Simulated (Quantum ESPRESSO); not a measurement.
# B2W under changes of volume

One of the cells (8.030 Å³/atom); the others are scaled copies at fixed shape and fractional positions:

```
W B
1.0
     3.02000    0.00000    0.00000
    -1.51000    2.61540    0.00000
     0.00000    0.00000    3.05000
W B
1 2
Cartesian
  0.0000 0.0000 0.0000
  1.5100 0.8718 1.5250
  0.0000 1.7436 1.5250
```

```yaml
Program: Quantum ESPRESSO 7.5
Functional: PBEsol
Potentials_or_basis: GBRV 1.5 PBEsol
Cutoff: 762 eV
Density_cutoff: 6095 eV
k_mesh: 10 × 10 × 9
Occupations: fermi-dirac, width 0.05 eV
Spin: no spin polarisation
```

```tsv
volume (Å³/atom)	energy over the lowest point (meV/atom)	pressure (GPa)
7.548	192.23	62.9
7.709	135.09	51.1
7.870	?	?
8.030	53.76	30.5
8.191	27.58	21.6
8.351	9.92	13.5
8.512	0.00	6.2
```

What does the run at 7.870 Å³/atom give?

Energy over the lowest point 89.28 meV/atom; pressure 40.3 GPa.

Worked out: A Birch-Murnaghan fit of order 3 (a polynomial in V^(-2/3)) to the other rows has its minimum at 8.66 Å³/atom, just outside them, with B0 = V·E''(V) = 352 GPa and B' = 3.8 at fixed shape and positions, which overstates the stiffness. It gives 89.20 meV/atom at 7.870 Å³/atom, against the run's 89.28, and -dE/dV = 40.4 GPa, against 40.3.

Energies are extrapolated to zero smearing.

Caveats: the cell as given lies far from equilibrium (some runs).

Timing: 7 timed runs behind this (PBEsol single point; inputs of 3 atoms) took 13 s of wall time each, on 2 MPI ranks of Arm Neoverse V1. Launch command: `OMP_NUM_THREADS=1 mpirun -n 2 pw.x -nk 2 -in pw.in > pw.out`. The hosts were shared with other jobs.
